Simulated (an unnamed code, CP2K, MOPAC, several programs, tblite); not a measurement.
Energy against volume for WO₃ (Pm-3m) from a database of computed structures, at fixed shape and fractional coordinates, computed by several methods (PBE and r2SCAN, where shown, with plane waves in the unnamed code); the cell shown is that of r2SCAN. Space group Pm-3m (No. 221), cubic; conventional cell a = 3.796 Å, 13.68 Å³ an atom. W is surrounded by 6 O at 1.90 Å; O is surrounded by 2 W at 1.90 Å. No spin polarisation and no zero-point or thermal motion. Energies count from each curve's lowest point; fits are third-order Birch-Murnaghan.

```xyz
4
Lattice="3.7964 0.0000 0.0000 0.0000 3.7964 0.0000 0.0000 0.0000 3.7964" Properties=species:S:1:pos:R:3 pbc="T T T"
W     0.0000    0.0000    0.0000
O     0.0000    0.0000    1.8982
O     0.0000    1.8982    0.0000
O     1.8982    0.0000    0.0000
```

PBE/SZV (CP2K), on the shape of the cell shown:
```csv
V (Å³/atom),E (meV/atom)
12.038,407.22
12.859,164.16
13.679,39.22
14.500,0.00
15.321,23.04
```
This method gives a far smaller gap than DFT in a full basis, or none.
V₀ = 14.57 Å³ an atom and B₀ = 209 GPa.

PBE/DZVP (CP2K), on the shape of the cell shown:

| V (Å³/atom) | E (meV/atom) |
| --- | --- |
| 12.038 | 210.41 |
| 12.859 | 52.86 |
| 13.679 | 0.00 |
| 14.500 | 22.80 |
| 15.321 | 100.16 |

V₀ = 13.80 Å³ an atom and B₀ = 234 GPa.

PM7 (MOPAC), on the shape of the cell shown, as a cluster of 108 atoms at the zone centre:

| V (Å³/atom) | E (meV/atom) |
| --- | --- |
| 12.038 | 651.63 |
| 12.859 | 264.23 |
| 13.679 | 61.93 |
| 14.500 | 0.00 |
| 15.321 | 32.45 |

The points scatter about the fit by more than 0.3 meV an atom, so no fit is quoted.

light PBE (260 eV and a coarse mesh), on the shape of the cell shown:
```csv
V (Å³/atom),E (meV/atom)
12.585,106.66
13.132,54.42
13.679,0.00
14.227,0.81
14.774,28.52
15.321,82.34
```
The points scatter about the fit by more than 0.3 meV an atom, since at so low a cutoff the number of plane waves jumps with the volume, so no fit is quoted.

GFN2-xTB (tblite), on the shape of the cell shown, as a cluster of 108 atoms at the zone centre:

| V (Å³/atom) | E (meV/atom) |
| --- | --- |
| 12.038 | 168.20 |
| 12.859 | 77.83 |
| 13.679 | 26.81 |
| 14.500 | 3.48 |
| 15.321 | 0.00 |

V₀ = 15.08 Å³ an atom and B₀ = 55 GPa. The lowest point lies at an end of the range, so the fit is barely bracketed.

No spin-orbit coupling is included; it can move band edges with weight on the heavy atoms by tenths of an eV.

Wall times, where recorded: PBE single point in the unnamed code (6 runs, 4 atoms), 0.41 to 0.51 s each on 2 threads. They ran on Arm Neoverse V1. The times give a sense of scale. The hosts were shared with other jobs. The unnamed code was a development build.
